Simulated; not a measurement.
InPd: the effect of functional

The system is InPd.

```
In Pd
1.0
     3.31494    0.00000    0.00000
     0.00000    3.31494    0.00000
     0.00000    0.00000    3.31494
In Pd
1 1
Direct
  0.00000 0.00000 0.00000
  0.50000 0.50000 0.50000
```

The cell comes from a database or a generator and needn't be the stable form of this composition.

The cell isn't the ideal one: volume scaled by 1.04.

Alike in all runs:

```yaml
Program: an electronic-structure code
Task: single point
Potentials_or_basis: all-electron LAPW, scalar-relativistic
Cutoff: 243 eV (chosen from the basis error)
Basis_error_allowed: 0.001 eV/atom
k_mesh: 8 × 8 × 8
Occupations: fermi-dirac, width 0.05 eV
Spin: no spin polarisation
```

```csv
functional,pressure (GPa)
LDA,-10.9
PBEsol,-7.3
r2SCAN,?
```

**Question.** What does the run with functional r2SCAN give?

**Answer.** Pressure -5.1 GPa.

Time and hardware: 3 timed runs behind this (inputs of 2 atoms) took 21 to 26 s of wall time each, on one thread of Arm Neoverse N1. The hosts were shared, and the program was a development build.
